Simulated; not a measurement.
# NbRu: zone-centre modes under pressure

NbRu, P4/mmm, a = 3.029 Å, c = 3.378 Å. The structure is a COD entry; whether it is the stable form wasn't checked. The program: PBEsol, PAW, 420 eV, Γ-centred 14×14×12 mesh on 2 atoms, Fermi-Dirac smearing 0.15 eV; no spin polarisation. Cell and atoms are relaxed at each pressure with the symmetry kept; optical modes at Γ by linear response, in cm⁻¹, matched by rank (the highest 2 distinct ones).

| P (GPa) | V (Å³/atom) | ω1 | ω2 |
| --- | --- | --- | --- |
| 0 | 15.498 | 145.1 | 157.1 |
| 3 | 15.320 | 151.8 | 163.0 |
| 10 | 14.942 | ? | ? |

Problem. Get each mode's Grüneisen parameter γ = −d ln ω/d ln V from the other rows and predict the missing frequencies.

Solution. ln(V/V0) = 0.0000, -0.0116, -0.0365; a line through ln(ω/ω0) of the 2 known rows gives ω1: γ = 3.891, predicted 167.2, computed 166.0; ω2: γ = 3.178, predicted 176.4, computed 175.5. The worst miss is 0.7 %, or 6 % of the shift under pressure, so a constant γ serves at that level. In a metal these frequencies hang on the mesh and smearing.

Run times: 3 timed runs behind this (PBEsol phonon) needed 75 to 90 s of wall time each, on one thread of Arm Neoverse V2. Launch command: `dft run input.yaml --threads 1 --pin off --max-ram 3072MiB --backend cpu --events-out ev --progress --plain --runs-dir out`. The hosts were shared, so the times are rough. The program was a development build.
